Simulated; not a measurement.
# TlFeSe₂, several self-consistent solutions

```xyz
8
Lattice="5.9865 -2.7450 0.0000 5.9865 2.7450 0.0000 -3.3562 0.0000 6.2686" Properties=species:S:1:pos:R:3 pbc="T T T"
Tl   -0.0215    0.0000    3.9580
Tl    8.6382    0.0000    2.3106
Fe    5.9865   -1.3763    0.0000
Fe    5.9865    1.3763    0.0000
Se    5.4410    0.0000    1.8173
Se    3.1758    0.0000    4.4513
Se    1.8304    0.0000    0.5686
Se    6.7864    0.0000    5.7000
```

Computed with plane-wave PAW DFT: PBE, 420 eV cutoff, 5×5×4 Γ-centred mesh, fermi-dirac occupations of width 0.050 eV. The atoms are fixed and numbered as listed; spin is collinear, without spin-orbit coupling.

The cycle has several fixed points for this cell. Moments (μB):

```
state   Fe3    Fe4  other atoms together  size of the net moment a cell
    A  0.00   0.00                  0.00                           0.00
    B  2.75  -2.75                  0.00                           0.00
    C  2.36   2.36                  0.23                           5.61
```

Site moments are taken in small spheres that don't touch (radius about 0.4 of the atom's shortest bond), so those of the magnetic atoms read low, and they needn't add up to the net moment. State A was run without spin polarisation.

What is the order in energy at zero smearing?

State B (antiparallel, compensated) is lowest; C (parallel moments) lies 98 meV above it, A (without moments) lies 138 meV above it, all counted an atom of the cell.

What does magnetism gain here?

138 meV an atom of the cell, or 553 meV for each Fe atom, against state A, which has none. A run without spin would miss this and give wrong energies and forces. That state isn't the paramagnet, which keeps its moments, so this is no ordering energy.

The cell is that of a Crystallography Open Database entry, unchanged.

Caveats: only orders that fit this cell and collinear spins were tried, so the true order may need a larger cell or canted moments; atoms and cell are not relaxed, and each state would relax in its own way; semilocal functionals without U often misplace the states of 3d oxides, halides and chalcogenides; the k mesh is coarse, so differences of a few meV are uncertain where a state is a metal; one start a pattern, so a lower state of the same pattern may exist.
